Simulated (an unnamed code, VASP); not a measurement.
## Two plane-wave programs on GaAs

```xyz
4
Lattice="3.9936 0.0000 0.0000 -1.9968 3.4586 0.0000 0.0000 0.0000 6.5861" Properties=species:S:1:pos:R:3 pbc="T T T"
As    1.9968    1.1529    5.7564
As    0.0000    2.3057    2.4633
Ga    1.9968    1.1529    3.2929
Ga    0.0000    2.3057    6.5860
```

Measurements of this composition are mostly on another form, of space group No. 216.

Alike in both runs: task single point; functional PBE; k mesh 8 × 8 × 4; occupations gaussian, width 0.022 eV; no spin polarisation.

|  | VASP | unnamed code |
| --- | --- | --- |
| version | VASP 6.6.1 | unnamed code |
| potentials or method | VASP PAW PBE potentials, release 64 (As, Ga_d) | unnamed-code PAW |
| plane-wave cutoff (eV) | 520 | 420 |
| valence electrons in the cell | 36 | 56 |

The unnamed code gave:

| Quantity | Value |
| --- | --- |
| gap on the k mesh at the Fermi level (eV) | 0.47 |
| least direct gap on the mesh (eV) | 0.47 |
| pressure (GPa) | 2.7 |
| largest component of the traceless stress (GPa) | 0.08 |
| rms of the force components (eV/Å) | 0.008 |

**Question.** Which values does VASP return?

**Answer.** gap on the k mesh at the Fermi level (eV): 0.47; least direct gap on the mesh (eV): 0.47; pressure (GPa): 2.9; largest component of the traceless stress (GPa): 0.07; rms of the force components (eV/Å): 0.008.

Atom by atom the forces differ by 0.000 eV/Å (rms over components). The two sets of potentials don't hold the same shells in valence.

A k mesh can miss the band edges.

Cost of the runs:

|  | VASP | unnamed code |
| --- | --- | --- |
| wall time | not given | 7.1 s |
| run on | 1 core | 2 threads |
| processor | Intel Xeon Platinum 8259CL (Skylake/Cascade Lake) | Intel Xeon at 2.5 GHz (Skylake/Cascade Lake) |
| launch command | `mpirun -np 1 vasp_std > vasp.out` | `dft run input.yaml --threads 2 --pin off --max-ram 5632MiB --backend cpu --events-out ev --progress --plain --runs-dir out` |

Each time is that of a single run on a shared host, so it is rough. A time includes anything else that the run computed. The unnamed code was a development build. These times show the scale of the cost.
